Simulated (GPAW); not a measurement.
# SmSb in GPAW: convergence with convergence criteria

Input of the first run (convergence criteria density=0.001 energy=0.01 eigenstates=0.0001); the others differ in this setting and in those tied to it:

Contents of run.py:

```python
from ase import Atoms
from ase.dft.bandgap import bandgap
from ase.io import write
from ase.units import GPa
from gpaw import GPAW, PW

atoms = Atoms(['Sm', 'Sb'],
              cell=[[0.0, 3.134, 3.134],
                    [3.134, 0.0, 3.134],
                    [3.134, 3.134, 0.0]],
              scaled_positions=[[0.5, 0.5, 0.5],
                                [0.0, 0.0, 0.0]],
              pbc=True)
atoms.set_initial_magnetic_moments([5.0, 0.0])

calc = GPAW(mode=PW(800),
            xc='PBE',
            kpts={'size': (6, 6, 6), 'gamma': True},
            occupations={'name': 'fermi-dirac', 'width': 0.05},
            nbands=30,
            convergence={'density': 0.001, 'energy': 0.01, 'eigenstates': 0.0001},
            maxiter=100,
            txt='gpaw.txt')
atoms.calc = calc
energy = atoms.get_potential_energy()
forces = atoms.get_forces()
stress = atoms.get_stress()
calc.write('gs.gpw')
write('result.traj', atoms)
print(f'Energy: {energy:.6f} eV')
print('Forces (eV/A):')
print(forces.round(4))
print('Stress (GPa):', (stress / GPa).round(3))
print('Moments:', calc.get_magnetic_moments().round(3))
print('Fermi level:', round(calc.get_fermi_level(), 4), 'eV')
print(f'Gap: {bandgap(calc)[0]:.4f} eV, direct: {bandgap(calc, direct=True)[0]:.4f} eV')
```

Potentials or basis: GPAW PAW data sets (gpaw-data 1.2.1), pw.

The run is started by

```console
$ OMP_NUM_THREADS=1 python run.py
```

Hardware: 1 thread of Arm Neoverse V1, on a shared host.

| convergence criteria | energy less the tightest run, at zero smearing (meV/atom) | SCF cycles | CPU time (s) | peak memory (GiB) |
| --- | --- | --- | --- | --- |
| density=0.001 energy=0.01 eigenstates=0.0001 | 0.00 | 12 | 85 | 0.27 |
| default | 0.00 | 14 | 110 | 0.27 |
| density=1e-05 energy=1e-05 | 0.00 | 16 | 110 | 0.28 |
| density=1e-05 forces=0.0001 | 0.00 | 17 | 120 | 0.27 |
| density=1e-06 energy=1e-06 eigenstates=1e-10 | 0.00 | 18 | 130 | 0.27 |

Against the tightest run, the energy stays within 1 meV/atom from density=0.001 energy=0.01 eigenstates=0.0001 on. The tightest run that finished is the yardstick and may itself not be fully converged.

Caveat, for the tightest run too: one-centre terms of the f shell are cut off; the magnetic or orbital state may not be the lowest; spin-orbit coupling is left out, which moves the levels of the heavy elements; without U or exact exchange the f levels are misplaced, which can close gaps and shift moments and volumes. The state reached can hang on the start; a lower one may exist.
